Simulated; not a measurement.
CuSiO3:

```
Cu Si O
1.0
     8.95814    0.00000    0.00000
     0.00000    2.86025    0.00000
     0.00000    0.00000    4.91824
Cu Si O
2 2 6
Direct
  0.00000 0.00000 0.50000
  0.50000 0.00000 0.50000
  0.25000 0.50000 0.12214
  0.75000 0.50000 0.87786
  0.75000 0.00000 0.05477
  0.25000 0.00000 0.94523
  0.09725 0.50000 0.30434
  0.90275 0.50000 0.69566
  0.40275 0.50000 0.30434
  0.59725 0.50000 0.69566
```

The cell is a database's computed one.

Base run:

* Program: an electronic-structure code
* Functional: LDA
* Potentials or basis: built-in PAW
* Cutoff: 420 eV (not typed: the program's choice for these potentials)
* k mesh: 3 × 9 × 6
* Occupations: fermi-dirac, width 0.05 eV
* Spin: no spin polarisation

Its results: band gap on the k mesh none (metal or under the smearing width); pressure -8.1 GPa; largest force 0.621 eV/Å.

Problem. The run is repeated on the same cell with these changes: functional from LDA to PBEsol. What comes out?

Solution. Band gap on the k mesh none (metal or under the smearing width); pressure -3.2 GPa; largest force 0.596 eV/Å.

PBEsol binds less tightly than LDA, so the same cell stands under more pressure.

Caveats: the run has no spin polarisation; semilocal functionals often make such compounds metallic where correlation or magnetic order opens a gap, which also shifts bond lengths; the PAW data sets come from PBE, with cores solved anew for the run's functional, which leaves a small shift of forces and pressure.

Wall time of the runs with 10 atoms in the input: PBEsol band structure, 34 s; LDA band structure, 37 s. They ran on 4 threads of AMD EPYC 7571. Launch command: `dft run input.yaml --threads 4 --pin off --max-ram 11264MiB --backend cpu --events-out ev --progress --plain --runs-dir out`. This isn't a like-for-like benchmark. The hosts were shared, so the times are rough. The program was a development build.
